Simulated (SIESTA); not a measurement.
Crystal: NbC (Niobocarbide).

```
Nb C
1.0
     0.00000    2.23455    2.23455
     2.23455    0.00000    2.23455
     2.23455    2.23455    0.00000
Nb C
1 1
Direct
  0.00000 0.00000 0.00000
  0.50000 0.50000 0.50000
```

Program: SIESTA 5.4.2. Alike in all runs: no spin polarisation; cell as given; k mesh 10 × 10 × 10; smearing fermi-dirac 0.05 eV; grid cutoff 800 Ry; energy shift 0.003 Ry.

Question: Order these runs on this cell by their pressure, lowest first.
A. level PBE; potentials or basis PseudoDojo 0.4 standard (PBE files), DZP (energy shift 0.003 Ry; two zetas on semicore shells)
B. level LDA; potentials or basis PseudoDojo 0.4 standard (LDA files), DZP (energy shift 0.003 Ry; two zetas on semicore shells)
C. level PBE; potentials or basis PseudoDojo 0.4 standard (PBE files), TZP (energy shift 0.003 Ry; two zetas on semicore shells)
D. level PBE; potentials or basis PseudoDojo 0.4 standard (PBE files), DZ (energy shift 0.003 Ry; two zetas on semicore shells)

Answer: B (-4.2 GPa), C (5.8 GPa), A (7.6 GPa), D (10.6 GPa).

Caveats: the basis of atomic orbitals isn't converged, which shifts pressures, moduli and gaps; the basis has no polarisation orbitals (some runs).

Wall time of the runs with 2 atoms in the input: PBE single point (3 runs), 33 s to 2.1 min each on one thread of Intel Xeon 6975P-C (Granite Rapids); LDA band structure, 1.7 min on one thread of Arm Neoverse V1. Launch command of the longest: `siesta NbC.fdf > NbC.out 2>&1`. Each time covers all that its run computed. The hosts were shared with other jobs.
